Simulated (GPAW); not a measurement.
# MgSi (P2_1/m) in GPAW: reference runs

Aim: a first look at MgSi with PBEsol, on the cell as given and on a disturbed one.

Program: GPAW 26.7.0. These are calculated values, not measurements. Logs are shortened: lines on timing, memory, paths and dates and some standing lists are left out, and cuts for length are marked. The log counts tension as positive stress, the text compression.

### Step 1. The crystal as given

It takes space group P2_1/m (No. 11, monoclinic). The conventional cell has a = 4.445 Å, b = 3.618 Å, c = 5.129 Å, α = 90.00°, β = 110.92°, γ = 90.00°. Si (site symmetry m) has 2 Si at 2.39 Å and 2 Mg at 2.70 to 2.74 Å as nearest neighbours. Around Mg (site symmetry m) lie 6 Si at 2.70 to 2.99 Å.

The cell comes from a database or a generator and needn't be the stable form of this composition.

### Step 2. Single point, PBEsol

The input, run.py:

```python
from ase import Atoms
from ase.dft.bandgap import bandgap
from ase.io import write
from ase.units import Bohr, GPa
from gpaw import GPAW, PW, setup_paths
from gpaw.elf import elf_from_dft_calculation

setup_paths.insert(0, '.')

atoms = Atoms(['Si', 'Si', 'Mg', 'Mg'],
              cell=[[4.44475, 0.0, 0.0],
                    [0.0, 3.617669, 0.0],
                    [-1.831498, 0.0, 4.791127]],
              scaled_positions=[[0.876538, 0.75, 0.846856],
                                [0.123462, 0.25, 0.153144],
                                [0.340578, 0.25, 0.716522],
                                [0.659422, 0.75, 0.283478]],
              pbc=True)

calc = GPAW(mode=PW(800),
            xc='PBEsol',
            kpts={'size': (7, 7, 6), 'gamma': True},
            occupations={'name': 'fermi-dirac', 'width': 0.05},
            nbands=26,
            convergence={'density': 1e-05, 'energy': 1e-05},
            maxiter=150,
            txt='gpaw.txt')
atoms.calc = calc
energy = atoms.get_potential_energy()
forces = atoms.get_forces()
stress = atoms.get_stress()
calc.write('gs.gpw')
write('result.traj', atoms)
print(f'Energy: {energy:.6f} eV')
print('Forces (eV/A):')
print(forces.round(4))
print('Stress (GPa):', (stress / GPa).round(3))
print('Fermi level:', round(calc.get_fermi_level(), 4), 'eV')
print(f'Gap: {bandgap(calc)[0]:.4f} eV, direct: {bandgap(calc, direct=True)[0]:.4f} eV')

# fields on the real-space grid
write('density.cube', atoms, data=calc.get_pseudo_density() * Bohr**3)
write('potential.cube', atoms, data=calc.get_electrostatic_potential())
write('elf.cube', atoms, data=elf_from_dft_calculation(calc).data)
```

Potentials or basis: PAW data sets generated in the run's folder for this functional, pw.

On the command line:

```sh
gpaw-setup -f PBEsol Mg Si
OMP_NUM_THREADS=1 python run.py
```

gpaw.txt:

```text
__  _  _
 | _ |_)|_||  |
 |__||  | ||/\| - 26.7.0

Input parameters:
  mode=PW(ecut=800.0),
  convergence={'density': 1e-05, 'energy': 1e-05},
  kpts=MonkhorstPack(size=(7, 7, 6), gamma=True),
  maxiter=150,
  nbands=26,
  occupations=Occupations(name='fermi-dirac', width=0.05),
  xc=XC(name='PBEsol')

Diagonalizing LCAO Hamiltonian
Converting LCAO to pw mode

              Si

       Mg
              Mg

       Si

Atoms  # Å, Bohr magnetons
|   | symbol |        x |        y |        z |    initial magnetic moments |
|---|--------|----------|----------|----------|-----------------------------|
| 0 |     Si | 2.344977 | 2.713252 | 4.057395 | ( 0.0000,  0.0000,  0.0000) |
| 1 |     Si | 0.268275 | 0.904417 | 0.733732 | ( 0.0000,  0.0000,  0.0000) |
| 2 |     Mg | 0.201475 | 0.904417 | 3.432948 | ( 0.0000,  0.0000,  0.0000) |
| 3 |     Mg | 2.411777 | 2.713252 | 1.358179 | ( 0.0000,  0.0000,  0.0000) |

Unit cell  # Å
| periodic |         x |        y |        z |  lengths |     angles |
|----------|-----------|----------|----------|----------|------------|
|      yes |  4.444750 | 0.000000 | 0.000000 | 4.444750 |  90.000000 |
|      yes |  0.000000 | 3.617669 | 0.000000 | 3.617669 | 110.920292 |
|      yes | -1.831498 | 0.000000 | 4.791127 | 5.129258 |  90.000000 |

Number of symmetries: 2
Symmetry operations  # r_c * U_cc + t_c -> r_c
|   | kind |            matrix            |
|---|------|------------------------------|
| 0 |  E   |  1, 0, 0,  0, 1, 0,  0, 0, 1 |
| 1 |  i   | -1, 0, 0,  0,-1, 0,  0, 0,-1 |

BZ-sampling:
  Number of BZ points: 294
  Number of IBZ points: 148

  Monkhorst-Pack size: [7, 7, 6]
  Monkhorst-Pack shift: [0.0, 0.0, 0.08333333333333333]

K-points  # in reciprocal-cell coordinates
|     |                                coordinates |     weight |
|-----|--------------------------------------------|------------|
|   0 | (  0.00000000,   0.00000000,   0.00000000) | 0.00340136 |
|   1 | (  0.00000000,   0.00000000,   0.16666667) | 0.00680272 |
|   2 | (  0.00000000,   0.00000000,   0.33333333) | 0.00680272 |
|   3 | (  0.00000000,   0.00000000,   0.50000000) | 0.00340136 |
|   4 | (  0.00000000,   0.14285714,  -0.33333333) | 0.00680272 |
|   5 | (  0.00000000,   0.14285714,  -0.16666667) | 0.00680272 |
|   6 | (  0.00000000,   0.14285714,   0.00000000) | 0.00680272 |
|   7 | (  0.00000000,   0.14285714,   0.16666667) | 0.00680272 |
|   8 | (  0.00000000,   0.14285714,   0.33333333) | 0.00680272 |
|   9 | (  0.00000000,   0.14285714,   0.50000000) | 0.00680272 |
| ... |                                            |            |
| 147 | (  0.42857143,   0.42857143,   0.50000000) | 0.00680272 |

Plane wave coefficients: 3982
Cutoff: 800.0 eV

Spin-components: 1 (collinear spins)
Bands:           26
Projectors:      20
Spin-degeneracy: 2
Datatype:        complex128

Parallelization:
  kpt:    1
  domain: 1
  band:   1

Density:
  Valence electrons: 28.0
  Components: 1
  Grid points: [30 24 35]
  Charge: 0.0  # |e|

Potential:
  Grid points: [30 24 35]

species:
  Si:
    name:    Silicon
    Z:       14.0
    valence: 4
    core:    10
    charge:  0.0  # [|e|]
    compensation charges:
      type: gauss
      rc: 0.33  # [Å]
      lmax: 2
    cutoffs:
      filter: 1.86  # [Å]
      core: 2.06  # [Å]
    projectors
    | kind |    occ | energy [eV] | rcut [Å] |
    |------|--------|-------------|----------|
    |   3s |  2.000 |     -10.768 |    1.058 |
    |   3p |  2.000 |      -4.057 |    1.058 |
    |    s |        |      16.444 |    1.058 |
    |    p |        |      23.155 |    1.058 |
    |    d |        |       0.000 |    1.058 |

    Using partial waves for Si as LCAO basis

  Mg:
    name:    Magnesium
    Z:       12.0
    valence: 10
    core:    2
    charge:  0.0  # [|e|]
    compensation charges:
      type: gauss
      rc: 0.33  # [Å]
      lmax: 2
    cutoffs:
      filter: 1.86  # [Å]
      core: 0.54  # [Å]
    projectors
    | kind |    occ | energy [eV] | rcut [Å] |
    |------|--------|-------------|----------|
    |   2s |  2.000 |     -79.588 |    1.090 |
    |   3s |  2.000 |      -4.679 |    1.090 |
    |   2p |  6.000 |     -46.550 |    1.085 |
    |   3p |  0.000 |      -1.306 |    1.085 |
    |    d |        |       0.000 |    1.037 |

    Using partial waves for Mg as LCAO basis

Reference energy: -26618.764083  # eV

eigensolver:
  PPCG
  Converge bands: occupied
  niter=2

density mixing:
  MSR1-Mixer
  Pratt-step length: 0.05
  Maximum mixing coefficient: 0.75
  Old densities: 10
  SVD Regularization: 0.005
  Good broyden scale: 1.0
  Trust region scale: 1.0
  Backstep threshold: 4.0
  History deletion threshold: 6.0
  Fourier metric: weight=20.0, sigma=0.015

occupation numbers:
  Fermi-Dirac:
    width: 0.0500  # eV

poisson solver:
  ecut: 6400.0  # eV

xc functional:
  name: PBEsol with 2 nearest neighbor stencil

convergence criteria:
- Maximum integral of absolute [dens]ity change: 1e-05 electrons / valence electron
- Maximum [total energy] change in last 3 cyles: 1e-05 eV / valence electron
- Maximum integral of absolute [eigenst]ate change: 4e-08 eV^2 / valence electron
maximum number of iterations: 150

SCF iterations
|iter     | |      energy | eigst |  dens |
|---------|-|-------------|-------|-------|
|iter:   1| |  -15.789549 | +0.21 |       |
|iter:   2| |  -15.694579 | -2.35 | -1.19 |
|iter:   3| |  -15.339904 | -1.85 | -1.22 |
|iter:   4| |  -15.340970 | -3.29 | -1.85 |
|iter:   5| |  -15.341084 | -4.13 | -2.30 |
|iter:   6| |  -15.341098c| -5.94 | -3.36 |
|iter:   7| |  -15.341100c| -6.85 | -3.80 |
|iter:   8| |  -15.341100c| -7.61c| -4.32 |
|iter:   9| |  -15.341100c| -8.28c| -4.98 |
|iter:  10| |  -15.341100c| -8.66c| -5.77c|

Converged in 10 steps
Energy contributions relative to reference atoms: (reference = -26618.764083)

Energy contributions:
  Kinetic:           9.848648
  Coulomb:          -5.061518
  Zero:             -0.107561
  External:          0.000000
  Xc:              -20.015764
  Entropy:          -0.009808
  Spinorbit:         0.000000
  ----------------------------
  Free energy:     -15.346004
  Extrapolated:    -15.341100

dipole moment: (-0.000004, -0.000005, -0.000007)  # |e|*Ang

Fermi level: 5.338
Eigenvalues  # (at kpt = [0.000, 0.000, 0.000])
| band index |      eig [eV] | occ [0-2] |
|------------|---------------|-----------|
|          0 |       -70.671 |     2.000 |
|        ... |               |           |
|          6 |       -37.637 |     2.000 |
|          7 |       -37.627 |     2.000 |
|          8 |        -5.796 |     2.000 |
|          9 |         0.241 |     2.000 |
|         10 |         1.410 |     2.000 |
|         11 |         2.657 |     2.000 |
[... 8 lines left out ...]
|         20 |        12.431 |     0.000 |
|         21 |        13.223 |     0.000 |
|        ... |               |           |
|         25 |        15.440 |     0.000 |

No gap
No difference between direct/indirect transitions

Forces  # eV/Ang
|        x |        y |        z |
|----------|----------|----------|
|  0.07296 |  0.00000 |  0.00935 |  # Si   0
| -0.07296 | -0.00000 | -0.00935 |  # Si   1
| -0.06821 |  0.00000 |  0.02158 |  # Mg   2
|  0.06821 | -0.00000 | -0.02158 |  # Mg   3

Stress tensor  # eV/Ang^3
|         x |         y |        z |
|-----------|-----------|----------|
|  0.005129 | -0.000000 | 0.004682 |
| -0.000000 |  0.009598 | 0.000000 |
|  0.004682 |  0.000000 | 0.005166 |

# Writing to gs.gpw (mode='')
```

Run time: 3.9 min. Hardware: 1 thread of Arm Neoverse V2, shared host; peak memory 0.54 GiB.

Results:

```yaml
Free_energy: -15.3460 eV
Pressure: -1.1 GPa
Largest_force: 0.074 eV/Å
Band_gap_on_the_k_mesh: none (metal or under the smearing width)
```

Forces in eV/Å, atoms in the order of the input:
```
Si   0.073  0.000  0.009
Si  -0.073  0.000 -0.009
Mg  -0.068  0.000  0.022
Mg   0.068  0.000 -0.022
```

### Step 3. Single point, PBEsol (atoms moved at random, drawn with an rms of 0.05 Å)

The input, run.py:

```python
from ase import Atoms
from ase.dft.bandgap import bandgap
from ase.io import write
from ase.units import GPa
from gpaw import GPAW, PW, setup_paths

setup_paths.insert(0, '.')

atoms = Atoms(['Si', 'Si', 'Mg', 'Mg'],
              cell=[[4.44475, 0.0, 0.0],
                    [0.0, 3.617669, 0.0],
                    [-1.831498, 0.0, 4.791127]],
              scaled_positions=[[0.881882, 0.753581, 0.852991],
                                [0.135541, 0.257574, 0.160413],
                                [0.347683, 0.256756, 0.708162],
                                [0.665964, 0.741037, 0.284734]],
              pbc=True)

calc = GPAW(mode=PW(800),
            xc='PBEsol',
            kpts={'size': (7, 7, 6), 'gamma': True},
            occupations={'name': 'fermi-dirac', 'width': 0.05},
            nbands=26,
            convergence={'density': 1e-05, 'energy': 1e-05},
            maxiter=150,
            txt='gpaw.txt')
atoms.calc = calc
energy = atoms.get_potential_energy()
forces = atoms.get_forces()
stress = atoms.get_stress()
calc.write('gs.gpw')
write('result.traj', atoms)
print(f'Energy: {energy:.6f} eV')
print('Forces (eV/A):')
print(forces.round(4))
print('Stress (GPa):', (stress / GPa).round(3))
print('Fermi level:', round(calc.get_fermi_level(), 4), 'eV')
print(f'Gap: {bandgap(calc)[0]:.4f} eV, direct: {bandgap(calc, direct=True)[0]:.4f} eV')
```

Potentials or basis: PAW data sets generated in the run's folder for this functional, pw.

On the command line:

```sh
gpaw-setup -f PBEsol Mg Si
OMP_NUM_THREADS=1 python run.py
```

gpaw.txt:

```text
__  _  _
 | _ |_)|_||  |
 |__||  | ||/\| - 26.7.0

Input parameters:
  mode=PW(ecut=800.0),
  convergence={'density': 1e-05, 'energy': 1e-05},
  kpts=MonkhorstPack(size=(7, 7, 6), gamma=True),
  maxiter=150,
  nbands=26,
  occupations=Occupations(name='fermi-dirac', width=0.05),
  xc=XC(name='PBEsol')

Diagonalizing LCAO Hamiltonian
Converting LCAO to pw mode

              Si

       Mg
              Mg

       Si

Atoms  # Å, Bohr magnetons
|   | symbol |        x |        y |        z |    initial magnetic moments |
|---|--------|----------|----------|----------|-----------------------------|
| 0 |     Si | 2.357494 | 2.726207 | 4.086788 | ( 0.0000,  0.0000,  0.0000) |
| 1 |     Si | 0.308650 | 0.931817 | 0.768559 | ( 0.0000,  0.0000,  0.0000) |
| 2 |     Mg | 0.248367 | 0.928858 | 3.392894 | ( 0.0000,  0.0000,  0.0000) |
| 3 |     Mg | 2.438554 | 2.680827 | 1.364197 | ( 0.0000,  0.0000,  0.0000) |

Unit cell  # Å
| periodic |         x |        y |        z |  lengths |     angles |
[... 158 lines left out ...]
Energy contributions:
  Kinetic:           9.822655
  Coulomb:          -5.054281
  Zero:             -0.107114
  External:          0.000000
  Xc:              -19.972603
  Entropy:          -0.010468
  Spinorbit:         0.000000
  ----------------------------
  Free energy:     -15.321811
  Extrapolated:    -15.316577

dipole moment: (0.535340, 0.149966, 0.421910)  # |e|*Ang

Fermi level: 5.318
Eigenvalues  # (at kpt = [0.000, 0.000, 0.000])
| band index |      eig [eV] | occ [0-2] |
|------------|---------------|-----------|
|          0 |       -70.676 |     2.000 |
|        ... |               |           |
|          6 |       -37.627 |     2.000 |
|          7 |       -37.615 |     2.000 |
|          8 |        -5.763 |     2.000 |
|          9 |         0.199 |     2.000 |
|         10 |         1.376 |     2.000 |
|         11 |         2.723 |     2.000 |
[... 8 lines left out ...]
|         20 |        12.352 |     0.000 |
|         21 |        13.286 |     0.000 |
|        ... |               |           |
|         25 |        15.438 |     0.000 |

No gap
No difference between direct/indirect transitions

Forces  # eV/Ang
|        x |        y |        z |
|----------|----------|----------|
|  0.23706 |  0.12537 |  0.00418 |  # Si   0
| -0.10166 | -0.17360 | -0.41225 |  # Si   1
| -0.20923 | -0.03279 |  0.37216 |  # Mg   2
|  0.07384 |  0.08103 |  0.03592 |  # Mg   3

Stress tensor  # eV/Ang^3
|        x |        y |        z |
|----------|----------|----------|
| 0.005505 | 0.000038 | 0.004401 |
| 0.000038 | 0.009934 | 0.001384 |
| 0.004401 | 0.001384 | 0.004104 |

# Writing to gs.gpw (mode='')
```

Wall time 3.9 min (1 thread of Arm Neoverse V2, shared host); peak memory 0.54 GiB.

What came out:

| Quantity | Value |
| --- | --- |
| Free energy | -15.3218 eV |
| Pressure | -1.0 GPa |
| Largest force | 0.459 eV/Å |
| Band gap on the k mesh | none (metal or under the smearing width) |

Forces on the atoms (eV/Å):
```
Si   0.237  0.125  0.004
Si  -0.102 -0.174 -0.412
Mg  -0.209 -0.033  0.372
Mg   0.074  0.081  0.036
```
